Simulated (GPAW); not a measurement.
In:

```
CELL_PARAMETERS angstrom
-1.62547 1.62547 2.47370
1.62547 -1.62547 2.47370
1.62547 1.62547 -2.47370
ATOMIC_POSITIONS crystal
In 0.00000 0.00000 0.00000
```

* Program: GPAW 26.7.0
* Task: relaxation of cell and atoms
* Functional: PBEsol
* Dispersion: D4
* Potentials or basis: PAW data sets generated in the run's folder for this functional
* Cutoff: 600 eV
* Basis: pw
* k mesh: 10 × 10 × 10
* Occupations: fermi-dirac, width 0.05 eV
* Spin: no spin polarisation

At the start: pressure -2.6 GPa; volume 26.14 Å³/atom.

Q: How do energy, volume and symmetry change on relaxing?

A: Over 7 steps the energy falls by 24.1 meV/atom and the volume is 24.67 Å³/atom (-5.6 %); space group Fm-3m (No. 225, to 0.05 Å).

Step by step:
| step | energy change (eV) | largest force (eV/Å) | pressure (GPa) | volume (Å³) |
| --- | --- | --- | --- | --- |
| 1 | 0.0000 | 0.0000 | -2.58 | 26.14 |
| 2 | -0.0083 | 0.0000 | -1.87 | 25.68 |
| 3 | -0.0187 | 0.0000 | 0.82 | 24.30 |
| 4 | -0.0199 | 0.0000 | 0.50 | 24.44 |
| 5 | -0.0239 | 0.0000 | -0.46 | 24.89 |
| 6 | -0.0241 | 0.0000 | -0.16 | 24.74 |
| 7 | -0.0241 | 0.0000 | 0.00 | 24.67 |

Final structure:
```
In
1.0
    -1.63130    1.63130    2.31733
     1.63130   -1.63130    2.31733
     1.63130    1.63130   -2.31733
In
1
Cartesian
  0.0000 0.0000 0.0000
```

Caveat: the real-space grid changes only in steps as the cell moves; pairwise dispersion overbinds metals, which lowers pressure and volume.

Cost: the PBEsol+D4 cell relaxation behind this took 95 s on one thread of Arm Neoverse V2. The host was shared with other jobs.
